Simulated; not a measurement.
**What is wrong with this input? (Hf₂Si)**

The input below was meant for crystalline Hf₂Si, with r2SCAN, plane waves and PAW.

```yaml
crystal:
  lattice:
    - [-3.275352224, 3.275352224, 2.582823393]
    - [3.275352224, -3.275352224, 2.582823393]
    - [3.275352224, 3.275352224, -2.582823393]
  atoms:
    - { symbol: Hf, position: [0.84351362, 0.65648638, 0.5] }
    - { symbol: Hf, position: [0.34351362, 0.84351362, 0.18702724] }
    - { symbol: Hf, position: [0.15648638, 0.34351362, 0.5] }
    - { symbol: Hf, position: [0.65648638, 0.15648638, 0.81297276] }
    - { symbol: Si, position: [0.75, 0.75, 0.0] }
    - { symbol: Si, position: [0.25, 0.25, 0.0], spin: 2.0 }
basis:
  ecutwfc: 500
kpoints:
  mp_grid: { grid: [10, 10, 10] }
hamiltonian:
  xc: r2scan
scf:
  occupations: { method: gaussian, width: 0.1 }
output:
  forces: true
  stress: true
  eigenvalues: true
  populations: true
magnetization:
  spin_polarized: false
```

Command:

```bash
dft run input.yaml --threads 1 --pin off --max-ram 2560MiB --backend cpu --events-out ev --progress --plain --runs-dir out
```

From the log:

```text
Error: inconsistent input (magnetization.spin_polarized): false but per-atom `spin:`, `per_species`, `initial_magnetization`, `magnetic_field`, or `spin_locking` is set
```

Problem. What is the cause?
A. An SCF threshold too tight for the iterations allowed
B. An unconverged density accepted at the iteration limit
C. Starting moments without spin polarisation
D. A cutoff meant in rydberg typed as eV
E. A relaxation cut at too few steps

Solution. C. Moments need two spin channels. The cure is the moments removed, as this run is meant to be without spin (a magnetic crystal would need spin polarisation switched on instead).

Mended input, as a difference:

```diff
 crystal:
   atoms:
-    - { symbol: Si, position: [0.25, 0.25, 0.0], spin: 2.0 }
+    - { symbol: Si, position: [0.25, 0.25, 0.0] }
-magnetization:
-  spin_polarized: false
```

The mended run converges, with a pressure of 0.45 GPa, a largest force of 0.012 eV/Å, no gap.

The mended run took 95 s on 1 thread of Oxide Virtual Turin-like Processor (Zen 5), on a shared host, peak memory 1.1 GiB.